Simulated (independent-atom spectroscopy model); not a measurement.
## KY₂CuS₄: ion backscattering

Material: KY₂CuS₄, density 3.77 g/cm³ (from a cell in the Crystallography Open Database). Simulated ion backscattering from a thin film (Rutherford cross sections with L'Ecuyer screening, mean atomic weights, no energy loss or resonances); ideal resolution, and atoms about as light as the ion give no peak.

Conditions: 0.3 MeV ¹H ions, scattering angle 120°.

| energy (keV) | assignment | relative intensity | kinematic factor | cross section (b/sr) |
| --- | --- | --- | --- | --- |
| 273.0 | S | 34.1 | 0.9100 | 6.50 |
| 277.7 | K | 12.0 | 0.9256 | 9.16 |
| 286.1 | Cu | 27.8 | 0.9536 | 21.2 |
| 290.0 | Y | 100.0 | 0.9666 | 38.1 |

Question: How do the shares of the listed intensity compare with the atomic fractions?

Answer: Y: 57.5 % of the intensity, 25.0 % of the atoms; S: 19.6 % of the intensity, 50.0 % of the atoms; Cu: 16.0 % of the intensity, 12.5 % of the atoms; K: 6.9 % of the intensity, 12.5 % of the atoms. The Rutherford cross section grows roughly as Z².
